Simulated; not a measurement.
**Ta: energy and pressure over a range of volumes**

An exercise on one series of results from a longer session: the logs are not shown, and one member is left open.

This is Ta in the fcc structure; at room conditions it is bcc.

Computed with an electronic-structure code (DFT r²SCAN, scalar-relativistic, unless a step's input says otherwise).

1 further run of the same task is left out (it didn't finish).

### Starting point

Symmetry: Fm-3m, No. 225, cubic system. Conventional cell: a = 4.172 Å, b = 4.172 Å, c = 4.172 Å, α = 90.00°, β = 90.00°, γ = 90.00°. Ta (site symmetry m-3m) is surrounded by 12 Ta at 2.95 Å.

As a file:

```
Ta
1.0
     0.00000    2.08591    2.08591
     2.08591    0.00000    2.08591
     2.08591    2.08591    0.00000
Ta
1
Direct
  0.00000 0.00000 0.00000
```

The cell is one relaxed in the Materials Project, used as it stands.

Set-up of the first run:

input.yaml

```yaml
crystal:
  lattice:
    - [0.0, 2.050544637, 2.050544637]
    - [2.050544637, 0.0, 2.050544637]
    - [2.050544637, 2.050544637, 0.0]
  atoms:
    - { symbol: Ta, position: [0.0, 0.0, 0.0] }
kpoints:
  mp_grid: { grid: [14, 14, 14] }
scf:
  occupations: { method: fermi_dirac, width: 0.08 }
hamiltonian:
  xc: r2scan
  pseudopotentials: { kind: all_electron, lapw: { basis_error: 0.0005 } }
output:
  forces: true
  stress: true
  eigenvalues: true
```

Command:

```sh
> dft run input.yaml --threads 1 --pin off --max-ram 2048MiB --backend cpu --events-out ev --progress --plain --runs-dir out
```

Among the steps run: Volume × 0.95, LAPW; Volume × 0.95, PAW; Volume × 0.95, crystal datasets; Volume × 0.975, LAPW; Volume × 0.975, PAW; Volume × 1.025, LAPW; Volume × 1.025, PAW; Volume × 1.05, LAPW; Volume × 1.05, PAW; Volume × 1.05, crystal datasets.

One table of the session follows, with a row left open; its other results are not shown here.

```
          method  volume (Å³/atom)  pressure (GPa)
            LAPW            17.244           17.34
            LAPW            17.698           10.97
            LAPW            18.152            5.29
            LAPW            18.605            0.20
            LAPW            19.059               ?
             PAW            17.244           17.56
             PAW            17.698           11.12
             PAW            18.152            5.36
             PAW            18.605            0.22
             PAW            19.059           -4.37
crystal datasets            17.244           17.34
crystal datasets            18.152            5.30
crystal datasets            19.059           -4.33
```

Q: Estimate the row for LAPW, 19.059 from the others.

**Answer.** pressure (GPa): -4.34. In the column «pressure (GPa)» it lies between PAW, 19.059 (-4.37) and crystal datasets, 19.059 (-4.33).

To keep in mind: Spin-orbit coupling is left out, though the cell holds Ta; in elements this heavy it can shift bands and gaps by tenths of an eV. Warnings in the runs' records: gradients without spin orbit, crystal datasets made.

Timing: 13 timed runs behind this needed 5.1 to 31 s of wall time each (median 18 s), on one thread (processor not recorded). The program was a development build.
